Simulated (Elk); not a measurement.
Set up this calculation in Elk 11.2.3 (patched build), as the native input.

```yaml
Task: bands dos
Functional: TB-mBJ
Potentials_or_basis: APW+lo
rgkmax: 8
k_mesh: 8 × 8 × 4
Occupations: fermi-dirac, width 0.05 eV
Spin: no spin polarisation
Band_path: G-M-K-G-A-L-H-A
tasks: "[0, 21, 10]"
Muffin-tin_radii: Ge 2.21 bohr
gmaxvr: 14
lmaxapw: 10
lmaxo: 10
nrmtscf: 1.5
nempty: 8
epsengy: 1e-05
maxscl: 120
mixtype: 1
beta0: 0.15
metagga: yes
wplot: 200,100,1,m0.6,0.5
```

The system is Ge.

```
Ge
1.0
     3.99759    0.00000    0.00000
    -1.99879    3.46201    0.00000
     0.00000    0.00000    6.59938
Ge
4
Direct
  0.33333 0.66667 0.93710
  0.66667 0.33333 0.43710
  0.33333 0.66667 0.56290
  0.66667 0.33333 0.06290
```

This isn't the form of Ge at room conditions, which is diamond.

These files were run (other wordings do the same):

elk.in

```
tasks
  0
  21
  10

xctype
  100 208 12

rgkmax
  8.0

gmaxvr
  14.0

lmaxapw
  10

lmaxo
  10

nrmtscf
  1.5

nempty
  8

epsengy
  1e-05

maxscl
  120

stype
  3

swidth
  0.001837466

mixtype
  1

beta0
  0.15

metagga
  .true.

wplot
  200 100 1
  -0.6 0.5

plot1d
  8 80
  0.0 0.0 0.0
  0.5 0.0 0.0
  0.3333333333 0.3333333333 0.0
  0.0 0.0 0.0
  0.0 0.0 0.5
  0.5 0.0 0.5
  0.3333333333 0.3333333333 0.5
  0.0 0.0 0.5

sppath
  './'

avec
  7.55434240314 0.00000000000 0.00000000000
  -3.77717120166 6.54225243013 0.00000000000
  0.00000000000 0.00000000000 12.47101691839

atoms
  1
  'Ge.in'
  4
  0.3333333333 0.6666666667 0.9370987500   0.000 0.000 0.000
  0.6666666667 0.3333333333 0.4370987500   0.000 0.000 0.000
  0.3333333333 0.6666666667 0.5629012500   0.000 0.000 0.000
  0.6666666667 0.3333333333 0.0629012500   0.000 0.000 0.000

ngridk
  8 8 4
```

Ge.in

```
 'Ge'                                       : spsymb
 'germanium'                                : spname
  -32.0000                                  : spzn
   132414.6196                              : spmass
  0.353553E-06    2.2100    46.1060    500    : rminsp, rmt, rmaxsp, nrmt
  12                                        : nstsp
   1   0   1   2.00000  T                   : nsp, lsp, ksp, occsp, spcore
   2   0   1   2.00000  T
   2   1   1   2.00000  T
   2   1   2   4.00000  T
   3   0   1   2.00000  T
   3   1   1   2.00000  T
   3   1   2   4.00000  T
   3   2   2   4.00000  F
   3   2   3   6.00000  F
   4   0   1   2.00000  F
   4   1   1   1.00000  F
   4   1   2   1.00000  F
   1                                        : apword
    0.1500   0  F                           : apwe0, apwdm, apwve
   0                                        : nlx
   5                                        : nlorb
   0   2                                    : lorbl, lorbord
    0.1500   0  F                           : lorbe0, lorbdm, lorbve
    0.1500   1  F
   1   2                                    : lorbl, lorbord
    0.1500   0  F                           : lorbe0, lorbdm, lorbve
    0.1500   1  F
   2   2                                    : lorbl, lorbord
    0.1500   0  F                           : lorbe0, lorbdm, lorbve
    0.1500   1  F
   2   2                                    : lorbl, lorbord
    0.1500   0  F                           : lorbe0, lorbdm, lorbve
   -1.0759   0  T
   0   2                                    : lorbl, lorbord
    0.1500   0  F                           : lorbe0, lorbdm, lorbve
   -0.4380   0  T
```

Potentials or basis: APW+lo.

Run with:

```sh
$ OMP_NUM_THREADS=8 elk
```

Results of the run:

| Quantity | Value |
| --- | --- |
| Band gap on the k mesh | 0.48 eV, direct |
| Band gap along the path | 0.48 eV, direct |

Caveat: this is a model potential without an energy functional, so only levels have meaning; some core charge leaks from the spheres.

It took 100 s on 8 threads of AMD EPYC 9R45 96-Core Processor (Zen 5) (shared host), peak memory 1.5 GiB.
